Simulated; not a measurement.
A run of the program:

input.yaml

```yaml
crystal:
  lattice:
    - [0.0, 3.2365, 3.2365]
    - [3.2365, 0.0, 3.2365]
    - [3.2365, 3.2365, 0.0]
  atoms:
    - { symbol: I, position: [0.75, 0.75, 0.75] }
    - { symbol: Ag, position: [0.0, 0.0, 0.0] }
hamiltonian:
  xc: pbe
  pseudopotentials: { kind: paw }
  hubbard: { sites: [{ species: Ag, l: d, u_eff: 5.0 }] }
kpoints:
  mp_grid: { grid: [7, 7, 7] }
scf:
  occupations: { method: fermi_dirac, width: 0.05 }
  n_extra_bands: 6
output:
  forces: true
  stress: true
  eigenvalues: true
  dos: { projected: false, de: 0.05, nscf_kmesh: { grid: [11, 11, 11] } }
```

Potentials or basis: built-in PAW.

The run is started by

```bash
$ dft run input.yaml --threads 2 --pin off --max-ram 5632MiB --backend cpu --events-out ev --progress --plain --runs-dir out
```

Hardware: 2 threads of Arm Neoverse V2, with other jobs on the host.

How long does it take, and how much memory?

It took 4.3 s on 2 threads of Arm Neoverse V2, with other jobs on the host, peak memory 0.35 GiB. Counts: scf iterations 7, plane waves 1363, k points 20, bands 24.
